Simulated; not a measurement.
Runs of the program on Tl2S. It takes space group P-3m1 (No. 164, trigonal). Conventional cell: a = 4.050 Å, b = 4.050 Å, c = 6.063 Å, α = 90.00°, β = 90.00°, γ = 120.00°. Around Tl (site symmetry 3m) lie 3 S at 2.87 Å. Around S (site symmetry -3m) lie 6 Tl at 2.87 Å. The cell comes from a database or a generator and needn't be the stable form of this composition.

```tsv
level	cutoff (eV)	gap on the mesh (eV)	pressure (GPa)	relaxed volume (Å³/atom)
PBEsol	420	none	0.0	(a)
r2SCAN	500	none	0.0	31.79
RPBE	420	1.18	0.0	47.30
BLYP	420	0.80	0.0	42.26
revPBE	420	1.21	0.0	(c)
LDA	420	none	0.0	27.34
r2SCAN+rVV10	500	none	0.0	29.97
r2SCAN+D3(BJ)	500	none	0.0	30.40
r2SCAN+D4	500	none	0.0	30.94
r2SCAN+D3(BJ)-ATM	500	none	0.0	(b)
```

Alike in all rows: task relaxation of cell and atoms; potentials or basis built-in PAW; no spin polarisation; cell relaxed; k mesh 8 × 8 × 5; smearing fermi-dirac 0.05 eV.

Fill in the values left out.

(a) 29.19; (b) 30.65; (c) 46.65.

Caveats: the plane-wave basis is chosen anew once the cell has moved, so the energies of steps on either side of that aren't comparable; the PAW data sets come from PBE, with cores solved anew for the run's functional, which leaves a small shift of forces and pressure; pairwise dispersion overbinds metals, which lowers pressure and volume (some runs); the volume moved by over 15 % (some runs); odd divisions of the mesh miss points on the zone boundary, where band edges often lie, so the gap on the mesh can be too wide (some runs); spin-orbit coupling is left out, which as a rule narrows the gap of such compounds by several tenths of an eV (some runs); this functional lacks dispersion, which binds the layers, so the pressure and a relaxed spacing across them are unreliable, and here the layers came unbound (some runs).

A k mesh can miss the band edges, and the runs leave out spin-orbit coupling on Tl.

A gap of «none» marks a metal or a gap under the smearing width.

Runs at the PBE level aren't shown here.

Cost: 10 timed runs behind this (inputs of 3 atoms) took 12 to 56 s of wall time each (median 34 s), on 2 threads of Arm Neoverse V2. Among them: LDA cell relaxation, 12 s; PBEsol cell relaxation, 12 s; BLYP cell relaxation, 31 s; r2SCAN+D3(BJ) cell relaxation, 34 s; RPBE cell relaxation, 45 s; revPBE cell relaxation, 56 s. Launch command: `dft run input.yaml --threads 2 --pin off --max-ram 5632MiB --backend cpu --events-out ev --progress --plain --runs-dir out`. This isn't a like-for-like benchmark. The hosts were shared, so the times are rough. The program was a development build.
